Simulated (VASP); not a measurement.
# SiS2 (I-42d) in VASP: a series of runs

One crystal, SiS2, is run at these levels: r2SCAN; tasks: single point.

Program: VASP 6.6.1. These are calculated values, not measurements. Logs are shortened: lines on timing, memory, paths and dates and some standing lists are left out, and cuts for length are marked.

## (1) The structure

Symmetry: I-42d, No. 122, tetragonal system. Conventional cell: a = 5.559 Å, b = 5.559 Å, c = 8.674 Å, α = 90.00°, β = 90.00°, γ = 90.00°. S (site symmetry 2) has 2 Si at 2.14 Å as nearest neighbours. Si (site symmetry -4) is surrounded by 4 S at 2.14 Å.

The cell comes from a database or a generator and needn't be the stable form of this composition.

## (2) Single point, r2SCAN

INCAR reads:

```
SYSTEM = SiS2
PREC = Accurate ; ENCUT = 400
EDIFF = 1E-6 ; ISMEAR = 0
SIGMA = 0.05 ; LREAL = .FALSE.
LASPH = .TRUE. ; NELM = 100
ALGO = Normal ; ISIF = 2
LWAVE = .FALSE. ; LCHARG = .FALSE.
METAGGA = R2SCAN ; LMIXTAU = .TRUE.
ADDGRID = .FALSE.
```

KPOINTS reads:

```
Automatic mesh
0
G
  3 3 3
  0 0 0
```

POSCAR reads:

```
SiS2
1.0
   -2.7796146958      2.7796146958      4.3369798791
    2.7796146958     -2.7796146958      4.3369798791
    2.7796146958      2.7796146958     -4.3369798791
S Si
4 2
Direct
    0.6579888700      0.6250000000      0.5329888700
    0.3750000000      0.9079888700      0.0329888700
    0.8750000000      0.3420111300      0.9670111300
    0.0920111300      0.1250000000      0.4670111300
    0.0000000000      0.0000000000      0.0000000000
    0.7500000000      0.2500000000      0.5000000000
```

Potentials or basis: VASP PAW PBE potentials, release 64 (S, Si).

Started as:

```
> cat potpaw_PBE.64/S/POTCAR potpaw_PBE.64/Si/POTCAR > POTCAR
> mpirun -np 1 vasp_std > vasp.out
```

OUTCAR:

```text
SYSTEM = SiS2
   PREC = Accurate
   ENCUT = 400
   EDIFF = 1E-6
   ISMEAR = 0
   LREAL = .FALSE.
   LASPH = .TRUE.
   NELM = 100
   ISIF = 2
   METAGGA = R2SCAN

 Found      6 irreducible k-points:

 Following reciprocal coordinates:
            Coordinates               Weight
  0.000000  0.000000  0.000000      1.000000
  0.333333 -0.000000  0.000000      8.000000
  0.333333  0.333333  0.000000      8.000000
 -0.333333  0.333333  0.000000      4.000000
 -0.333333  0.333333  0.333333      4.000000
 -0.333333 -0.333333  0.333333      2.000000
   k-points           NKPTS =      6   k-points in BZ     NKDIM =      6   number of bands    NBANDS=     20
   number of dos      NEDOS =    301   number of ions     NIONS =      6
   total plane-waves  NPLWV =  64000
   dimension x,y,z NGX =    40 NGY =   40 NGZ =   40
   dimension x,y,z NGXF=    80 NGYF=   80 NGZF=   80
   ions per type =               4   2
   NGX,Y,Z   is equivalent  to a cutoff of  11.36, 11.36, 11.36 a.u.
   NGXF,Y,Z  is equivalent  to a cutoff of  22.72, 22.72, 22.72 a.u.
 SYSTEM =  SiS2
   PREC   = accura    normal or accurate (medium, high low for compatibility)
   ISTART =      0    job   : 0-new  1-cont  2-samecut
   ICHARG =      2    charge: 1-file 2-atom 10-const
   ISPIN  =      1    spin polarized calculation?
   LNONCOLLINEAR =      F non collinear calculations
   LSORBIT =      F    spin-orbit coupling
   LASPH  =      T    aspherical Exc in radial PAW
   ENCUT  =  400.0 eV  29.40 Ry    5.42 a.u.   9.55  9.55  9.55*2*pi/ulx,y,z
   NELM   =    100;   NELMIN=  2; NELMDL= -5     # of ELM steps
   EDIFF  = 0.1E-05   stopping-criterion for ELM
   LREAL  =      F    real-space projection
   EDIFFG = 0.1E-04   stopping-criterion for IOM
   NSW    =      0    number of steps for IOM
   IBRION =     -1    ionic relax: 0-MD 1-quasi-New 2-CG
   NFREE  =      0    steps in history (QN), initial steepest desc. (CG)
   ISIF   =      2    stress and relaxation
   ISYM   =      2    0-nonsym 1-usesym 2-fastsym
   POTIM  = 0.5000    time-step for ionic-motion
   TEBEG  =    0.0;   TEEND  =   0.0 temperature during run
   PSTRESS=    0.0 pullay stress
   NELECT =      32.0000    total number of electrons
   NUPDOWN=      -1.0000    fix difference up-down
   EMIN   =  10.00;   EMAX   =-10.00  energy-range for DOS
   EFERMI =   0.00;   METHOD = LEGACY
   ISMEAR =     0;   SIGMA  =   0.05  broadening in eV -4-tet -1-fermi 0-gaus
   EFERMI_NEDOS =   21; number of points for ismear=-14 and -15
   IALGO  =     38    algorithm
   IMIX   =      4    mixing-type and parameters
     AMIX     =   0.40;   BMIX     =  1.00
     AMIX_MAG =   1.60;   BMIX_MAG =  1.00
  volume/ion in A,a.u.               =      22.34       150.75
  Fermi-wavevector in a.u.,A,eV,Ry     =   1.015592  1.919191 14.033419  1.031427
  Thomas-Fermi vector in A             =   2.148887
   LORBIT       =      0    0 simple, 1 ext, 2 COOP (PROOUT), +10 PAW based schemes
   METAGGA = R2SCAN    functional components
   LHFCALC =     F    Hartree Fock is set to
   AEXX    =    0.0000 exact exchange contribution
   IVDW    =     0    specifies the selected vdW correction
   LEPSILON=     F    determine dielectric tensor
   LRPA    =     F    only Hartree local field effects (RPA)
 non-spin polarized calculation
 Gauss-broadening in eV      SIGMA  =   0.05
  energy-cutoff  :      400.00
  volume of cell :      134.03
 maximum number of plane-waves:      2457
 NGX is ok and might be reduce to    40
   NGX = 19   NGY = 19   NGZ = 19

 number of electron      32.0000001 magnetization

 Free energy of the ion-electron system (eV)
  ---------------------------------------------------
  ext. energy  EPLUGINS =         0.00000000
  ---------------------------------------------------
  free energy    TOTEN  =       -54.05952416 eV

  energy without entropy =      -54.05952416  energy(sigma->0) =      -54.05952416

 E-fermi :   2.6186     XC(G=0):  -9.2569

 val. band max:        2.3985399632   @ k =  -0.3333   0.3333   0.3333
 cond. band min:       5.9647572515   @ k =   0.0000   0.0000   0.0000
 fundamental gap:      3.5662172883
 Fermi energy:         2.6186377129

 k-point     1 :       0.0000    0.0000    0.0000
  band No.  band energies     occupation
      1     -12.3933      2.00000
      2      -9.9519      2.00000
      3      -9.9519      2.00000
      4      -9.4378      2.00000
      5      -6.2441      2.00000
      6      -2.6191      2.00000
[... 12 lines left out ...]
     19       7.2608      0.00000
     20       8.5499      0.00000

 k-point     2 :       0.3333   -0.0000    0.0000
  band No.  band energies     occupation
      1     -12.0232      2.00000
      2     -10.4999      2.00000
      3     -10.0097      2.00000
      4      -9.6900      2.00000
      5      -5.6140      2.00000
      6      -3.1785      2.00000
[... 12 lines left out ...]
     19       7.5064      0.00000
     20       7.8879      0.00000

 k-point     3 :       0.3333    0.3333    0.0000
  band No.  band energies     occupation
      1     -11.5632      2.00000
      2     -10.9943      2.00000
      3     -10.0589      2.00000
      4      -9.8901      2.00000
      5      -4.9590      2.00000
      6      -4.0178      2.00000
[... 12 lines left out ...]
     19       7.4650      0.00000
     20       7.6051      0.00000

 k-point     4 :      -0.3333    0.3333    0.0000
  band No.  band energies     occupation
      1     -11.8570      2.00000
      2     -10.6860      2.00000
      3     -10.0282      2.00000
      4      -9.7561      2.00000
      5      -5.3924      2.00000
      6      -3.9096      2.00000
[... 12 lines left out ...]
     19       7.6647      0.00000
     20       8.0534      0.00000

 k-point     5 :      -0.3333    0.3333    0.3333
  band No.  band energies     occupation
      1     -11.5395      2.00000
      2     -10.9974      2.00000
      3     -10.1269      2.00000
      4      -9.9057      2.00000
      5      -4.8335      2.00000
      6      -3.7768      2.00000
[... 12 lines left out ...]
     19       6.9826      0.00000
     20       7.8654      0.00000

 k-point     6 :      -0.3333   -0.3333    0.3333
  band No.  band energies     occupation
      1     -11.8737      2.00000
      2     -10.5211      2.00000
      3     -10.0308      2.00000
      4     -10.0308      2.00000
      5      -5.1331      2.00000
      6      -3.5157      2.00000
[... 12 lines left out ...]
     19       7.0617      0.00000
     20       7.0617      0.00000

------------------------ aborting loop because EDIFF is reached ----------------------------------------

  FORCE on cell =-STRESS in cart. coord.  units (eV):
  Direction    XX          YY          ZZ          XY          YZ          ZX
  --------------------------------------------------------------------------------------
  -------------------------------------------------------------------------------------
  Total       -0.0477940     -0.0477940     -0.0155843      0.0000000      0.0000000      0.0000000
  in kB       -0.5713042     -0.5713042     -0.1862870      0.0000000      0.0000000      0.0000000
  external PRESSURE =      -0.4429651 kB  Pullay stress =       0.0000000 kB

 VOLUME and BASIS-vectors are now :
 -----------------------------------------------------------------------------
  energy-cutoff  :      400.00
  volume of cell :      134.03
      direct lattice vectors                 reciprocal lattice vectors
    -2.779614696  2.779614696  4.336979879     0.000000000  0.179881046  0.115287600
     2.779614696 -2.779614696  4.336979879     0.179881046  0.000000000  0.115287600
     2.779614696  2.779614696 -4.336979879     0.179881046  0.179881046  0.000000000

 POSITION                                       TOTAL-FORCE (eV/Angst)
 -----------------------------------------------------------------------------------
      1.38981      1.57320      3.25273         0.000000     -0.001835     -0.000000
      1.57320     -1.38981      5.42122        -0.001835     -0.000000     -0.000000
      1.20641      4.16942      1.08424         0.001835     -0.000000      0.000000
      1.38981      1.20641     -1.08424         0.000000      0.001835      0.000000
      0.00000      0.00000      0.00000         0.000000     -0.000000      0.000000
     -0.00000      2.77961      2.16849         0.000000     -0.000000     -0.000000
 -----------------------------------------------------------------------------------
    total drift:                               -0.000001     -0.000001     -0.000002

  FREE ENERGIE OF THE ION-ELECTRON SYSTEM (eV)
  ---------------------------------------------------
  free  energy   TOTEN  =       -54.0595241555 eV

  energy  without entropy=      -54.0595241555  energy(sigma->0) =      -54.05952416
```

Wall time 37 s (1 thread of Intel Xeon 6975P-C (Granite Rapids), shared host); peak memory 0.24 GiB.

The run converged, but some of its settings lie outside the range that counts as converged, so its numbers aren't taken as properties of the crystal.

Results:

```
Free energy            : -54.0595 eV
Pressure               : 0.0 GPa
Band gap on the k mesh : 3.57 eV, indirect (least direct gap 3.72 eV)
```

Caveat: the k mesh is coarse (spacing up to 0.53 Å⁻¹), so the values aren't converged; the PAW data sets were made with another functional, which shifts forces and pressure a little; an odd mesh through Γ misses points on the zone boundary, where band edges often lie.

## (3) Single point, r2SCAN

INCAR is that of step 2.

KPOINTS is that of step 2.

POSCAR reads:

```
SiS2
1.0
   -2.7796146958      2.7796146958      4.3369798791
    2.7796146958     -2.7796146958      4.3369798791
    2.7796146958      2.7796146958     -4.3369798791
S Si
4 2
Direct
    0.6525810000      0.6317180000      0.5363740000
    0.3806210000      0.9097170000      0.0530570000
    0.8524550000      0.3049460000      0.9274980000
    0.0943080000      0.1160910000      0.4721760000
   -0.0045980000      0.0174430000      0.0215570000
    0.7224980000      0.2493950000      0.4768160000
```

Potentials or basis: VASP PAW PBE potentials, release 64 (S, Si).

Started as:

```
> cat potpaw_PBE.64/S/POTCAR potpaw_PBE.64/Si/POTCAR > POTCAR
> mpirun -np 1 vasp_std > vasp.out
```

OUTCAR:

```text
SYSTEM = SiS2
   PREC = Accurate
   ENCUT = 400
   EDIFF = 1E-6
   ISMEAR = 0
   LREAL = .FALSE.
   LASPH = .TRUE.
   NELM = 100
   ISIF = 2
   METAGGA = R2SCAN

 Found     14 irreducible k-points:

 Following reciprocal coordinates:
            Coordinates               Weight
  0.000000  0.000000  0.000000      1.000000
  0.333333 -0.000000  0.000000      2.000000
 -0.000000  0.333333  0.000000      2.000000
 -0.000000  0.333333 -0.333333      2.000000
  0.333333 -0.000000 -0.333333      2.000000
  0.333333  0.333333  0.000000      2.000000
   k-points           NKPTS =     14   k-points in BZ     NKDIM =     14   number of bands    NBANDS=     20
   number of dos      NEDOS =    301   number of ions     NIONS =      6
   total plane-waves  NPLWV =  64000
   dimension x,y,z NGX =    40 NGY =   40 NGZ =   40
   dimension x,y,z NGXF=    80 NGYF=   80 NGZF=   80
   ions per type =               4   2
   NGX,Y,Z   is equivalent  to a cutoff of  11.36, 11.36, 11.36 a.u.
   NGXF,Y,Z  is equivalent  to a cutoff of  22.72, 22.72, 22.72 a.u.
 SYSTEM =  SiS2
   PREC   = accura    normal or accurate (medium, high low for compatibility)
   ISTART =      0    job   : 0-new  1-cont  2-samecut
   ICHARG =      2    charge: 1-file 2-atom 10-const
   ISPIN  =      1    spin polarized calculation?
   LNONCOLLINEAR =      F non collinear calculations
   LSORBIT =      F    spin-orbit coupling
   LASPH  =      T    aspherical Exc in radial PAW
   ENCUT  =  400.0 eV  29.40 Ry    5.42 a.u.   9.55  9.55  9.55*2*pi/ulx,y,z
   NELM   =    100;   NELMIN=  2; NELMDL= -5     # of ELM steps
   EDIFF  = 0.1E-05   stopping-criterion for ELM
   LREAL  =      F    real-space projection
   EDIFFG = 0.1E-04   stopping-criterion for IOM
   NSW    =      0    number of steps for IOM
   IBRION =     -1    ionic relax: 0-MD 1-quasi-New 2-CG
   NFREE  =      0    steps in history (QN), initial steepest desc. (CG)
   ISIF   =      2    stress and relaxation
   ISYM   =      2    0-nonsym 1-usesym 2-fastsym
   POTIM  = 0.5000    time-step for ionic-motion
   TEBEG  =    0.0;   TEEND  =   0.0 temperature during run
   PSTRESS=    0.0 pullay stress
   NELECT =      32.0000    total number of electrons
   NUPDOWN=      -1.0000    fix difference up-down
   EMIN   =  10.00;   EMAX   =-10.00  energy-range for DOS
   EFERMI =   0.00;   METHOD = LEGACY
   ISMEAR =     0;   SIGMA  =   0.05  broadening in eV -4-tet -1-fermi 0-gaus
   EFERMI_NEDOS =   21; number of points for ismear=-14 and -15
   IALGO  =     38    algorithm
   IMIX   =      4    mixing-type and parameters
     AMIX     =   0.40;   BMIX     =  1.00
     AMIX_MAG =   1.60;   BMIX_MAG =  1.00
  volume/ion in A,a.u.               =      22.34       150.75
  Fermi-wavevector in a.u.,A,eV,Ry     =   1.015592  1.919191 14.033419  1.031427
  Thomas-Fermi vector in A             =   2.148887
   LORBIT       =      0    0 simple, 1 ext, 2 COOP (PROOUT), +10 PAW based schemes
   METAGGA = R2SCAN    functional components
   LHFCALC =     F    Hartree Fock is set to
   AEXX    =    0.0000 exact exchange contribution
   IVDW    =     0    specifies the selected vdW correction
   LEPSILON=     F    determine dielectric tensor
   LRPA    =     F    only Hartree local field effects (RPA)
 non-spin polarized calculation
 Gauss-broadening in eV      SIGMA  =   0.05
  energy-cutoff  :      400.00
  volume of cell :      134.03
 maximum number of plane-waves:      2457
 NGX is ok and might be reduce to    40
   NGX = 19   NGY = 19   NGZ = 19

 number of electron      31.9999999 magnetization

 Free energy of the ion-electron system (eV)
  ---------------------------------------------------
  ext. energy  EPLUGINS =         0.00000000
  ---------------------------------------------------
  free energy    TOTEN  =       -53.55558928 eV

  energy without entropy =      -53.55558928  energy(sigma->0) =      -53.55558928

 E-fermi :   2.6655     XC(G=0):  -9.2289

 val. band max:        2.3959190045   @ k =  -0.3333   0.3333   0.3333
 cond. band min:       5.8992849441   @ k =   0.0000   0.0000   0.0000
 fundamental gap:      3.5033659396
 Fermi energy:         2.6655190493

 k-point     1 :       0.0000    0.0000    0.0000
  band No.  band energies     occupation
      1     -12.5401      2.00000
      2     -10.1537      2.00000
      3      -9.9375      2.00000
      4      -9.5384      2.00000
      5      -6.3599      2.00000
      6      -2.8234      2.00000
[... 12 lines left out ...]
     19       7.3728      0.00000
     20       8.1954      0.00000
[... 93 lines left out ...]
 k-point     6 :       0.3333    0.3333    0.0000
  band No.  band energies     occupation
      1     -11.7512      2.00000
      2     -11.0933      2.00000
      3     -10.1308      2.00000
      4      -9.9754      2.00000
      5      -5.0908      2.00000
      6      -3.9589      2.00000
[... 12 lines left out ...]
     19       7.3001      0.00000
     20       7.8067      0.00000

 [... further k-points ...]
[... 5 lines left out ...]
  --------------------------------------------------------------------------------------
  -------------------------------------------------------------------------------------
  Total        2.8588771      1.4062296      1.9117548      1.9431311     -0.9160120      1.8543857
  in kB       34.1735013     16.8093225     22.8521031     23.2271585    -10.9495213     22.1663429
  external PRESSURE =      24.6116423 kB  Pullay stress =       0.0000000 kB

 VOLUME and BASIS-vectors are now :
 -----------------------------------------------------------------------------
  energy-cutoff  :      400.00
  volume of cell :      134.03
      direct lattice vectors                 reciprocal lattice vectors
    -2.779614696  2.779614696  4.336979879     0.000000000  0.179881046  0.115287600
     2.779614696 -2.779614696  4.336979879     0.179881046  0.000000000  0.115287600
     2.779614696  2.779614696 -4.336979879     0.179881046  0.179881046  0.000000000

 POSITION                                       TOTAL-FORCE (eV/Angst)
 -----------------------------------------------------------------------------------
      1.43292      1.54890      3.24374         0.014245      0.250735     -0.049037
      1.61816     -1.32321      5.36606        -0.927498     -1.732264     -1.021040
      1.05622      4.09995      0.99708         2.099364     -0.564512      0.730074
      1.37302      1.25192     -1.13532         0.831600     -0.818610     -0.339716
     -2.65843      2.77827      4.29920        -2.057049      0.987737     -0.429625
      0.01032      2.64041      2.14714         0.039338      1.876913      1.109344
 -----------------------------------------------------------------------------------
    total drift:                               -0.000219     -0.000091     -0.000062

  FREE ENERGIE OF THE ION-ELECTRON SYSTEM (eV)
  ---------------------------------------------------
  free  energy   TOTEN  =       -53.5555892813 eV

  energy  without entropy=      -53.5555892813  energy(sigma->0) =      -53.55558928
```

stdout:

```text
POSCAR found type information on POSCAR S Si
 POSCAR found :  2 types and       6 ions
 scaLAPACK will be used
 -----------------------------------------------------------------------------
|                                                                             |
|                                                                             |
|     You enforced a specific xc type in the INCAR file but a different       |
|     I HOPE YOU KNOW WHAT YOU ARE DOING!                                     |
|                                                                             |
 -----------------------------------------------------------------------------

 LDA part: xc-table for (None), standard interpolation
 POSCAR, INCAR and KPOINTS ok, starting setup
 FFT: planning ... GRIDC
 FFT: planning ... GRID_SOFT
 FFT: planning ... GRID
 WAVECAR not read
 entering main loop
```

Run time: 65 s. Hardware: 1 thread of Intel Xeon 6975P-C (Granite Rapids), shared host; peak memory 0.25 GiB.

The run converged, but some of its settings lie outside the range that counts as converged, so its numbers aren't taken as properties of the crystal.

What came out:

| Property | Result |
| --- | --- |
| Free energy | -53.5556 eV |
| Pressure | 2.5 GPa |
| Largest force | 2.322 eV/Å |
| Band gap on the k mesh | 3.50 eV, indirect (least direct gap 3.60 eV) |

Caveat: the k mesh is coarse (spacing up to 0.53 Å⁻¹), so the values aren't converged; the PAW data sets were made with another functional, which shifts forces and pressure a little; an odd mesh through Γ misses points on the zone boundary, where band edges often lie.

## (4) The reference run

An earlier run on the cell as given: functional PBE; potentials or basis VASP PAW PBE potentials, release 64 (S, Si); cutoff 520 eV; k mesh 7 × 7 × 7; occupations fermi-dirac, width 0.05 eV; no spin polarisation.

* Pressure: 1.9 GPa
* Largest force: 0.214 eV/Å
* Band gap on the k mesh: 3.26 eV, indirect (least direct gap 3.36 eV)
